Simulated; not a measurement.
Reading a calculation: Ce2O2S-type Gd2SO2

**What was measured.** A measured cell of trigonal Gd2SO2 (space group P-3m1) at 293 K, from the Crystallography Open Database (2022, doi:10.1021/acs.chemmater.1c04105), has a, c = 3.853, 6.666 Å and 17.15 Å³/atom.

Computed with an electronic-structure code (plane waves, PAW, 420 eV cutoff): PBE+U (U_eff = 6 eV on Gd 4f), scalar-relativistic, collinear spin, Γ-centred 6×6×4 mesh, 0.05 eV Gaussian smearing; PAW files: the program's generated set soft_2.

The start was a prototype's sites filled with these elements; the Crystallography Open Database holds the compound in this structure.

The relaxed structure (symmetry read at 0.01 Å). Symmetry: P-3m1, No. 164, trigonal system. The conventional cell has a = 3.878 Å, b = 3.878 Å, c = 6.709 Å, α = 90.00°, β = 90.00°, γ = 120.00°. Gd (site symmetry 3m) has 4 O at 2.32 to 2.34 Å as nearest neighbours. O (site symmetry 3m) is surrounded by 4 Gd at 2.32 to 2.34 Å. S (site symmetry -3m) is surrounded by 6 Gd at 2.93 Å and 6 O at 3.35 Å. (Neighbours are counted to 15 % beyond the shortest distance.)

**Question.** Should it be a metal or an insulator?

**Answer.** Formal charges Gd³⁺, O²⁻, S²⁻ leave Gd³⁺ with an open 4f⁷ shell. A part-filled shell gives a gap only if something splits it: here on each such atom exchange fills one spin channel and leaves the other empty, so the half-filled shell acts almost as a closed one, and the gap is 2.70 eV.

**Question.** What kind of gap is it?

**Answer.** It is indirect: 2.70 eV, against 3.23 eV for the smallest direct gap. Within 0.6 eV of the edges the projected states are 69 % S 3p at the top of the valence band and 82 % Gd 5d at the bottom of the conduction band. The valence edge mixes anion p with metal states, so the bond is partly covalent and the gap isn't a plain transfer from S to Gd.

**Question.** What moment should the f shell carry?

**Answer.** Hund's first rule gives Gd³⁺ with 7 f electrons 7 unpaired spins, a spin moment of 7 μB; the run has 6.86 μB on Gd (atomic spheres) and 7.05 f electrons on orthogonalised orbitals. The moment is close to the ion's, so in this run the shell is localised and nearly fully polarised.

**Question.** How ionic is it?

**Answer.** Bader charges against formal ones: Gd +2.02 (+3), O −1.35 (−2), S −1.34 (−2). The cations give up 67 % of the formal charge; Bader charges stay under formal ones because the anions' density reaches into the cations' basins.

**Question.** How stiff is it, in energy terms?

**Answer.** B0·V0 = 111.9 GPa × 17.48 Å³ = 12.21 eV/atom sets the scale: near the minimum ΔE ≈ ½ B0 V0 x², with x = V/V0 − 1, and a pressure of 1.1 GPa squeezes the volume by about 1 %. At the ends of the curve: x = −5.5 % predicts 18.5 meV/atom and the run gives 20.5; x = +10.0 % predicts 61.0 meV/atom and the run gives 51.3. The curve is steeper than the parabola on the compressed side and flatter on the expanded side: the bulk modulus rises with pressure.

**Question.** Which Debye temperature follows from the elastic moduli?

**Answer.** K = 112 GPa and G = 60 GPa (Hill). With a density of 7.193 g/cm³ (mean mass 75.7 u, 17.48 Å³/atom), K = 112.2 and G = 59.8 GPa from the unrounded constants, v_l = √((K + 4G/3)/ρ) = 5170 m/s and v_t = √(G/ρ) = 2880 m/s. The mean [(1/v_l³ + 2/v_t³)/3]^(−1/3) is 3210 m/s, and θ_D = (ħ/k_B)(6π²/V)^(1/3) v_m ≈ 370 K, with V the volume an atom.

All results together:

- Volume: 17.48 Å³/atom
- Band gap: 2.70 eV
- Smallest direct gap: 3.23 eV (over both spins)
- Magnetic state: ferromagnetic
- Site spin moments: Gd 6.86 μB
- Spin moment of the cell: 14.00 μB
- Bader charges: Gd 2.02; O -1.35; S -1.34 e
- f electrons (orthogonalised atomic orbitals): Gd 7.05
- Bulk modulus (Birch–Murnaghan): 112 GPa
- Pressure derivative B0′: 4.4
- Shear modulus (Hill): 60 GPa
- Young's modulus: 152 GPa
- Poisson's ratio: 0.27
- Elastically stable: yes

**Comparison.** The computed cell (3.878, 6.709 Å, 17.48 Å³/atom) differs from the database's by +1.9 % in volume, about +0.6 % in length. PBE tends to overestimate volumes, and a Hubbard U, which takes the open shell out of the bonding, usually adds to that.

These numbers lack spin–orbit coupling. The run wasn't fully tested for a lower electronic state. Site moments are of spin, integrated over atomic spheres.

Run times: 9 of the runs behind this (inputs of 5 atoms) took 13 s to 1.8 min of wall time each (median 20 s), on 4 threads of Arm Neoverse V2. For example: PBE+U fixed-volume relaxation (7 runs), 13 to 21 s each; PBE+U elastic-constant run, 1.8 min. Launch command: `dft run input.yaml --threads 4 --pin off --max-ram 8192MiB --backend cpu --events-out ev --progress --plain --runs-dir out`. Each time covers all that its run computed. The hosts were shared with other jobs. The program was a development build.
